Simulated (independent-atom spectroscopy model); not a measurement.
## Data sheet for Na₂In₂GeS₆ from an independent-atom model

Density 3.085 g/cm³ (from a DFT-relaxed cell); formula mass 541 g/mol; mass fractions Na 8.5 %, In 42.5 %, Ge 13.4 %, S 35.6 %.

**Electron-excited X-ray lines.** Line intensities are computed for a thin foil, without absorption or detector efficiency. Only a fixed set of main lines is modelled (Kα, Kβ; from Sc Lℓ, Lη, Lα, Lβ1-4,6,15, Lγ1-3; from Gd Mα and Mβ, which are rough), and Siegbahn partners within 80 eV are merged at their weighted mean. Lines under 0.5 % are left out.

Conditions: 200 keV beam, spectrum up to 10 keV.

Peaks as energy (keV) (assignment, relative intensity): 1.037 (Ge Lℓ, 0.88), 1.041 (Na Kα1,2, 25.3), 1.188 (Ge Lα1,2, 18.0), 1.219 (Ge Lβ1, 7.6), 1.291 (Ge Lβ3,4, 0.99), 2.307 (S Kα1,2, 100.0), 2.464 (S Kβ1,3, 6.2), 2.905 (In Lℓ, 1.4), 3.286 (In Lα1,2, 36.5), 3.487 (In Lβ1, 14.3), 3.559 (In Lβ3,4, 3.7), 3.714 (In Lβ2,15, 4.0), 3.922 (In Lγ1, 1.6), 4.160 (In Lγ2,3, 0.71), 9.876 (Ge Kα1,2, 15.1).

**X-ray fluorescence.** Calculated with the Sherman equation for a thick sample under monochromatic light: primary fluorescence only, ideal detector. Only a fixed set of main lines is modelled (Kα, Kβ; from Sc Lℓ, Lη, Lα, Lβ1-4,6,15, Lγ1-3; from Gd Mα and Mβ, which are rough), and Siegbahn partners within 80 eV are merged at their weighted mean. Lines under 1 keV or 0.3 % are left out.

Conditions: 30 keV photons, incidence 90°, take-off 30° from the surface.

```
energy (keV)  assignment  relative intensity  depth (μm)
       9.876    Ge Kα1,2                 2.5          17
      10.980    Ge Kβ1,3                0.47          23
      24.002      In Kα2                52.7          81
      24.210      In Kα1               100.0          82
      27.263    In Kβ1,3                32.4          95
      27.863      In Kβ2                 6.1          98
```

The depth is the 1/e sampling depth of each line in this geometry.

**Photoelectron survey.** Peak areas are calculated for a homogeneous solid (computed cross sections, dipole angular factors, TPP-2M paths, tabulated binding energies of the elements, no chemical shifts). The TPP-2M gap parameter is set to 0, which shortens the paths if the solid is an insulator. At this photon energy non-dipole terms are ignored and TPP-2M is extrapolated. Listed are full shells bound by more than 14 eV, with kinetic energy above 150 eV and area above 1 % of the strongest (a doublet is listed only if both partners pass the cuts on binding and kinetic energy, and then whole if its stronger partner passes 1 %); Auger lines and the 2s levels of N, O and F are left out, and shallow levels are bands in real solids.

Conditions: photon energy 5414.7 eV, 90° between source and analyser.

```
binding energy (eV)  assignment  relative intensity
               16.9    In 4d5/2                 1.1
               17.7    In 4d3/2                0.78
               73.5       In 4p                 7.1
              120.8    Ge 3p3/2                 1.7
              122.9       In 4s                 3.5
              124.9    Ge 3p1/2                0.95
              162.5     S 2p3/2                 1.7
              163.6     S 2p1/2                0.89
              180.1       Ge 3s                 2.4
              230.9        S 2s                10.1
              443.9    In 3d5/2                 8.3
              451.4    In 3d3/2                 5.9
              665.3    In 3p3/2                24.3
              703.2    In 3p1/2                13.2
              827.2       In 3s                15.5
             1070.8       Na 1s                11.3
             1217.0    Ge 2p3/2                11.6
             1248.1    Ge 2p1/2                 6.2
             1414.6       Ge 2s                12.6
             2472.0        S 1s               100.0
             3730.0    In 2p3/2                73.0
             3938.0    In 2p1/2                36.3
             4238.0       In 2s                23.6
```

**Electron mean free paths.** Computed with TPP-2M (inelastic) and free-atom Dirac partial waves (elastic, transport); the effective attenuation length for overlayers is L = λ(1 − 0.738 ω) with albedo ω = λ/(λ + λ_tr). The TPP-2M gap parameter is set to 0, which shortens the paths if the solid is an insulator. Both formulas are extrapolated above 2 keV.

TPP-2M valence count per formula unit: 48; free-electron plasmon energy 15.1 eV.

```csv
energy (eV),inelastic λ (nm),elastic (nm),transport (nm),albedo,attenuation length (nm)
170,0.694,0.658,1.71,0.288,0.547
300,0.988,0.864,2.82,0.259,0.799
500,1.41,1.14,4.81,0.227,1.17
700,1.81,1.38,7.12,0.203,1.54
1200,2.74,1.91,14.2,0.162,2.41
1540,3.34,2.23,19.9,0.144,2.98
2000,4.12,2.63,28.6,0.126,3.74
8000,13.1,6.98,234,0.053,12.6
```
